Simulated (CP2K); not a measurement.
# Sr2HN (R-3m) in CP2K: a series of runs

One crystal, Sr2HN, is run at these levels: LDA; tasks: single point.

All numbers are computed with CP2K 2026.2; they aren't measurements. Logs are shortened: lines on timing, memory, paths and dates and some standing lists are left out, and cuts for length are marked.

## Step 1: The structure

The structure is trigonal, space group R-3m (No. 166). Conventional cell: a = 3.813 Å, b = 3.813 Å, c = 18.907 Å, α = 90.00°, β = 90.00°, γ = 120.00°. Sr (site symmetry 3m) has 3 N at 2.59 Å and 3 H at 2.84 Å as nearest neighbours. N (site symmetry -3m) is surrounded by 6 Sr at 2.59 Å. H (site symmetry -3m) is surrounded by 6 Sr at 2.84 Å.

The cell comes from a database or a generator and needn't be the stable form of this composition.

## Step 2: Single point, LDA

Contents of sr2hn_scf.inp:

```
&GLOBAL
  PROJECT sr2hn_scf
  RUN_TYPE ENERGY_FORCE
  PRINT_LEVEL LOW
&END GLOBAL
&FORCE_EVAL
  METHOD QS
  STRESS_TENSOR ANALYTICAL
  &DFT
    BASIS_SET_FILE_NAME BASIS_MOLOPT_UZH
    POTENTIAL_FILE_NAME GTH_POTENTIALS
    &MGRID
      CUTOFF 600
      REL_CUTOFF 60
      NGRIDS 4
    &END MGRID
    &QS
      METHOD GPW
      EPS_DEFAULT 1.0E-10
    &END QS
    &KPOINTS
      SCHEME MONKHORST-PACK 8 8 8
      GAMMA_CENTERED T
      SYMMETRY T
      SYMMETRY_BACKEND SPGLIB
    &END KPOINTS
    &SCF
      SCF_GUESS ATOMIC
      EPS_SCF 1.0E-6
      MAX_SCF 100
      ADDED_MOS 14
      CHOLESKY OFF
      EPS_EIGVAL 1.0E-7
      &DIAGONALIZATION ON
        ALGORITHM STANDARD
      &END DIAGONALIZATION
      &MIXING ON
        METHOD BROYDEN_MIXING
        ALPHA 0.4
        BETA 1.5
        NBUFFER 8
      &END MIXING
      &SMEAR ON
        METHOD GAUSSIAN
        SIGMA [eV] 0.02
      &END SMEAR
    &END SCF
    &XC
      &XC_FUNCTIONAL
        &LDA_X
        &END LDA_X
        &LDA_C_PW
        &END LDA_C_PW
      &END XC_FUNCTIONAL
    &END XC
    &PRINT
      &KPOINTS ON
      &END KPOINTS
      &MULLIKEN ON
      &END MULLIKEN
      &MO ON
        ENERGIES T
        OCCUPATION_NUMBERS T
        &EACH
          QS_SCF 0
        &END EACH
        ADD_LAST NUMERIC
      &END MO
    &END PRINT
  &END DFT
  &SUBSYS
    &CELL
      ABC 6.6757832436 6.6757832436 6.6757832436
      ALPHA_BETA_GAMMA 33.1920334198 33.1920334201 33.1920334196
      PERIODIC XYZ
    &END CELL
    &COORD
      SCALED
      Sr  0.2387441200 0.2387441200 0.2387441200
      Sr  0.7612558800 0.7612558800 0.7612558800
      N   0.5000000000 0.5000000000 0.5000000000
      H   0.0000000000 0.0000000000 0.0000000000
    &END COORD
    &KIND Sr
      BASIS_SET TZVP-MOLOPT-PBE-GTH-q10
      POTENTIAL GTH-PADE-q10
    &END KIND
    &KIND N
      BASIS_SET TZVP-MOLOPT-PBE-GTH-q5
      POTENTIAL GTH-PADE-q5
    &END KIND
    &KIND H
      BASIS_SET TZVP-MOLOPT-PBE-GTH-q1
      POTENTIAL GTH-PADE-q1
    &END KIND
    &PRINT
      &ATOMIC_COORDINATES ON
      &END ATOMIC_COORDINATES
      &CELL ON
      &END CELL
      &SYMMETRY ON
      &END SYMMETRY
    &END PRINT
  &END SUBSYS
  &PRINT
    &FORCES ON
    &END FORCES
    &STRESS_TENSOR ON
    &END STRESS_TENSOR
  &END PRINT
&END FORCE_EVAL
```

Potentials or basis: GTH_POTENTIALS Sr GTH-PADE-q10, N GTH-PADE-q5, H GTH-PADE-q1; TZVP-MOLOPT-PBE-GTH basis.

The run is started by

```console
OMP_NUM_THREADS=1 cp2k.psmp -i sr2hn_scf.inp -o sr2hn_scf.out
```

sr2hn_scf.out:

```text

 CP2K| version string:                                       CP2K version 2026.2
 CP2K| Input file name                                             sr2hn_scf.inp

 GLOBAL| Force Environment number                                              1
 GLOBAL| Basis set file name                                    BASIS_MOLOPT_UZH
 GLOBAL| Potential file name                                      GTH_POTENTIALS
 GLOBAL| MM Potential file name                                     MM_POTENTIAL
 GLOBAL| Coordinate file name                                      __STD_INPUT__
 GLOBAL| Method name                                                        CP2K
 GLOBAL| Project name                                                  sr2hn_scf
 GLOBAL| Run type                                                   ENERGY_FORCE
 GLOBAL| FFT library                                                       FFTW3
[... 6 lines left out ...]
 GLOBAL| Total number of message passing processes                             1
 GLOBAL| Number of threads for this process                                    1
 GLOBAL| CPU model name                                                  UNKNOWN

 CELL| Volume [angstrom^3]:                                            79.373219
 CELL| Vector a [angstrom]:       6.676     0.000     0.000   |a| =     6.675783
 CELL| Vector b [angstrom]:       5.587     3.655     0.000   |b| =     6.675783
 CELL| Vector c [angstrom]:       5.587     1.665     3.253   |c| =     6.675783
 CELL| Angle (b,c), alpha [degree]:                                    33.192033
 CELL| Angle (a,c), beta  [degree]:                                    33.192033
 CELL| Angle (a,b), gamma [degree]:                                    33.192033
 CELL| Numerically orthorhombic:                                              NO
 CELL| Periodicity                                                           XYZ

 CELL_REF| Volume [angstrom^3]:                                        79.373219
 CELL_REF| Vector a [angstrom     6.676     0.000     0.000   |a| =     6.675783
 CELL_REF| Vector b [angstrom     5.587     3.655     0.000   |b| =     6.675783
 CELL_REF| Vector c [angstrom     5.587     1.665     3.253   |c| =     6.675783
 CELL_REF| Angle (b,c), alpha [degree]:                                33.192033
 CELL_REF| Angle (a,c), beta  [degree]:                                33.192033
 CELL_REF| Angle (a,b), gamma [degree]:                                33.192033
 CELL_REF| Numerically orthorhombic:                                          NO
 CELL_REF| Periodicity                                                       XYZ
[... 9 lines left out ...]
 TOTAL NUMBERS AND MAXIMUM NUMBERS

  Total number of            - Atomic kinds:                                   3
                             - Atoms:                                          4
                             - Shell sets:                                     4
                             - Shells:                                        25
                             - Primitive Cartesian functions:                 22
                             - Cartesian basis functions:                     56
[... 122 lines left out ...]
    11 Broy./Diag. 0.40E+00    9.5     0.00127048       -72.0941444213  7.23E-05
    12 Broy./Diag. 0.40E+00    9.6     0.00042299       -72.0972008424 -3.06E-03
    13 Broy./Diag. 0.40E+00    9.5     0.00006598       -72.0959660267  1.23E-03
    14 Broy./Diag. 0.40E+00    9.6     0.00012640       -72.0957558330  2.10E-04
    15 Broy./Diag. 0.40E+00    9.7     0.00000528       -72.0956459694  1.10E-04
    16 Broy./Diag. 0.40E+00    9.6     0.00000504       -72.0956787762 -3.28E-05
    17 Broy./Diag. 0.40E+00    9.6     0.00000307       -72.0956977361 -1.90E-05
    18 Broy./Diag. 0.40E+00    9.6     0.00000075       -72.0957102772 -1.25E-05

  *** SCF run converged in    18 steps ***

  Electronic density on regular grids:        -25.9999999993        0.0000000007
  Core density on regular grids:               25.9999999978       -0.0000000022
  Total charge density on r-space grids:       -0.0000000015
  Total charge density g-space grids:          -0.0000000015

  Overlap energy of the core charge distribution:               0.00000000000000
  Self energy of the core charge distribution:               -143.33750968600464
  Core Hamiltonian energy:                                     33.14072009142386
  Hartree energy:                                              49.55114451289364
  Exchange-correlation energy:                                -11.45006519554714
  Smearing free energy correction:                             -0.00000000000000
  Fermi energy:                                                 0.24689016966733

  Total energy:                                               -72.09571027723428
  Total energy (extrapolated to sigma->0):                    -72.09571027723428

 MO| EIGENVALUES AND OCCUPATION NUMBERS FOR K POINT 1
 MO|
 MO|  Index      Eigenvalue [a.u.]        Eigenvalue [eV]             Occupation
 MO|      1              -1.065171             -28.984774               2.000000
 MO|      2              -1.062126             -28.901924               2.000000
 MO|      3              -0.411780             -11.205095               2.000000
 MO|      4              -0.387796             -10.552462               2.000000
 MO|      5              -0.383570             -10.437481               2.000000
 MO|      6              -0.383570             -10.437481               2.000000
[... 461 lines left out ...]
 MO|     26               0.587854              15.996311               0.000000
 MO|     27               0.668858              18.200540               0.000000
 MO| Sum:                                                              26.000000
 MO| E(Fermi):            0.246890 a.u.          6.718223 eV
 MO| Band gap:            0.093638 a.u.          2.548027 eV

 [... the levels of further k-points ...]

 !-----------------------------------------------------------------------------!
                     Mulliken Population Analysis

 #  Atom  Element  Kind  Atomic population                           Net charge
       1     Sr       1          9.049246                              0.950754
       2     Sr       1          9.049250                              0.950750
       3     N        2          6.472896                             -1.472896
       4     H        3          1.428608                             -0.428608
 # Total charge                             26.000000                  0.000000

 !-----------------------------------------------------------------------------!

 ENERGY| Total FORCE_EVAL ( QS ) energy [hartree]            -72.095717761122458

 FORCES| Atomic forces [hartree/bohr]
 FORCES|   Atom     x               y               z               |f|
 FORCES|      1 -2.59795271E-03 -7.74296393E-04 -4.73510057E-04   2.75192750E-03
 FORCES|      2  2.59798606E-03  7.74296699E-04  4.73519100E-04   2.75196063E-03
 FORCES|      3  1.38984121E-08  1.78342438E-08  6.65396389E-10   2.26200986E-08
 FORCES|      4 -4.72527509E-08 -1.81417635E-08 -9.70839582E-09   5.15383256E-08
 FORCES| Sum    -2.41129568E-12 -8.55723177E-13 -4.77791658E-13
 FORCES| Total atomic force                                       2.60286263E-12

 STRESS| Analytical stress tensor [bar]
 STRESS|                        x                   y                   z
 STRESS|      x       -2.60154540491E+04   2.25719657727E+03   1.38049160429E+03
 STRESS|      y        2.25719657727E+03  -3.29164185425E+04   4.11364665718E+02
 STRESS|      z        1.38049160429E+03   4.11364665718E+02  -3.33375741222E+04
 STRESS| 1/3 Trace                                            -3.07564822379E+04
 STRESS| Determinant                                          -2.83086011401E+13

 STRESS| Eigenvectors and eigenvalues of the analytical stress tensor [bar]
 STRESS|                        1                   2                   3
 STRESS| Eigenvalues  -3.35892334072E+04  -3.35890958480E+04  -2.50911174585E+04
 STRESS|      x          -0.291334927814     -0.154576637830      0.944049798937
 STRESS|      y           0.466893798212      0.838361091352      0.281355401046
 STRESS|      z           0.834945591657     -0.522739651781      0.172072994480
```

Run time: 3.1 min. Hardware: 1 thread of Arm Neoverse N1, shared host; peak memory 0.79 GiB.

What came out:

```yaml
Free_energy: -1961.8243 eV
Pressure: -3.1 GPa
Largest_force: 0.142 eV/Å
Band_gap_on_the_k_mesh: 1.75 eV, indirect (least direct gap 1.77 eV)
Mulliken_charges: Sr +0.95; N -1.47; H -0.43 e
```

Forces on the atoms (eV/Å):
```
Sr  -0.134 -0.040 -0.024
Sr   0.134  0.040  0.024
N    0.000  0.000  0.000
H    0.000  0.000  0.000
```

Caveat: Mulliken charges move with the basis; the basis of atomic orbitals isn't converged, which shifts pressures, moduli and gaps. A k mesh can miss the band edges.

## Step 3: Single point, LDA

Changes to sr2hn_scf.inp since step 2:

```diff
@@ -44,3 +44,3 @@
         METHOD GAUSSIAN
-        SIGMA [eV] 0.02
+        SIGMA [eV] 0.05
       &END SMEAR
@@ -68,2 +68,11 @@
       &END MO
+      &E_DENSITY_CUBE ON
+        STRIDE 2
+      &END E_DENSITY_CUBE
+      &V_HARTREE_CUBE ON
+        STRIDE 2
+      &END V_HARTREE_CUBE
+      &ELF_CUBE ON
+        STRIDE 2
+      &END ELF_CUBE
     &END PRINT
@@ -72,4 +81,5 @@
     &CELL
-      ABC 6.6757832436 6.6757832436 6.6757832436
-      ALPHA_BETA_GAMMA 33.1920334198 33.1920334201 33.1920334196
+      A 6.6757832436 0.0000000000 0.0000000000
+      B 5.5865653885 3.6546366544 0.0000000000
+      C 5.5865653885 1.6650045806 3.2533258095
       PERIODIC XYZ
@@ -100,4 +110,2 @@
       &END CELL
-      &SYMMETRY ON
-      &END SYMMETRY
     &END PRINT
```

Potentials or basis: GTH_POTENTIALS Sr GTH-PADE-q10, N GTH-PADE-q5, H GTH-PADE-q1; TZVP-MOLOPT-PBE-GTH basis.

The run is started by

```console
OMP_NUM_THREADS=1 cp2k.psmp -i sr2hn_scf.inp -o sr2hn_scf.out
```

sr2hn_scf.out:

```text

 CP2K| version string:                                       CP2K version 2026.2
 CP2K| Input file name                                             sr2hn_scf.inp

 GLOBAL| Force Environment number                                              1
 GLOBAL| Basis set file name                                    BASIS_MOLOPT_UZH
 GLOBAL| Potential file name                                      GTH_POTENTIALS
 GLOBAL| MM Potential file name                                     MM_POTENTIAL
 GLOBAL| Coordinate file name                                      __STD_INPUT__
 GLOBAL| Method name                                                        CP2K
 GLOBAL| Project name                                                  sr2hn_scf
 GLOBAL| Run type                                                   ENERGY_FORCE
 GLOBAL| FFT library                                                       FFTW3
[... 6 lines left out ...]
 GLOBAL| Total number of message passing processes                             1
 GLOBAL| Number of threads for this process                                    1
 GLOBAL| CPU model name                                                  UNKNOWN

 CELL| Volume [angstrom^3]:                                            79.373219
[... 672 lines left out ...]
               ----- ELF is computed on the real space grid -----

 ELF is written in Cube    file format to the file:

 sr2hn_scf-ELF_S1-1_0.cube

 ENERGY| Total FORCE_EVAL ( QS ) energy [hartree]            -72.095717761122188

 FORCES| Atomic forces [hartree/bohr]
 FORCES|   Atom     x               y               z               |f|
 FORCES|      1 -2.59795271E-03 -7.74296430E-04 -4.73510014E-04   2.75192750E-03
 FORCES|      2  2.59798606E-03  7.74296736E-04  4.73519056E-04   2.75196063E-03
 FORCES|      3  1.38984193E-08  1.78342290E-08  6.65394320E-10   2.26200914E-08
 FORCES|      4 -4.72527501E-08 -1.81417635E-08 -9.70839434E-09   5.15383245E-08
 FORCES| Sum    -2.50154381E-12 -8.67985639E-13 -5.22253349E-13
 FORCES| Total atomic force                                       2.69886440E-12

 STRESS| Analytical stress tensor [bar]
 STRESS|                        x                   y                   z
 STRESS|      x       -2.60154540466E+04   2.25719650778E+03   1.38049169628E+03
 STRESS|      y        2.25719650778E+03  -3.29164185478E+04   4.11364691542E+02
 STRESS|      z        1.38049169628E+03   4.11364691542E+02  -3.33375741301E+04
 STRESS| 1/3 Trace                                            -3.07564822415E+04
 STRESS| Determinant                                          -2.83086011500E+13

 STRESS| Eigenvectors and eigenvalues of the analytical stress tensor [bar]
 STRESS|                        1                   2                   3
 STRESS| Eigenvalues  -3.35892334194E+04  -3.35890958435E+04  -2.50911174616E+04
 STRESS|      x          -0.291292922245     -0.154655779920      0.944049799104
 STRESS|      y           0.466665987190      0.838487924060      0.281355393775
 STRESS|      z           0.835087594118     -0.522512766297      0.172073005456
```

Wall time 3.4 min (1 thread of Arm Neoverse N1, shared host); peak memory 0.81 GiB.

Results:

- Free energy: -1961.8243 eV
- Pressure: -3.1 GPa
- Largest force: 0.142 eV/Å
- Band gap on the k mesh: 1.75 eV, indirect (least direct gap 1.77 eV)
- Mulliken charges: Sr +0.95; N -1.47; H -0.43 e

Forces on the atoms (eV/Å):
```
Sr  -0.134 -0.040 -0.024
Sr   0.134  0.040  0.024
N    0.000  0.000  0.000
H    0.000  0.000  0.000
```

Stress tensor (GPa, compression positive):
```
-2.60  0.23  0.14
 0.23 -3.29  0.04
 0.14  0.04 -3.33
```

Levels at points of the mesh, in eV from the valence-band top:
| k point | band 10 | band 11 | band 12 | band 13 | band 14 | band 15 | band 16 | band 17 |
| --- | --- | --- | --- | --- | --- | --- | --- | --- |
| (0.00, 0.00, 0.00) | -3.41 | -1.58 | -0.23 | -0.23 | 4.39 | 4.76 | 4.85 | 4.85 |
| (0.00, 0.00, 0.50) | -2.51 | -0.90 | -0.07 | -0.01 | 1.75 | 2.91 | 5.00 | 5.68 |
| (0.00, 0.50, 0.50) | -2.39 | -1.38 | -0.07 | -0.05 | 2.36 | 2.62 | 4.73 | 6.10 |
| (0.50, 0.50, 0.50) | -3.69 | -0.63 | -0.19 | -0.19 | 2.14 | 5.10 | 5.10 | 5.14 |

Caveat: Mulliken charges move with the basis; the basis of atomic orbitals isn't converged, which shifts pressures, moduli and gaps.
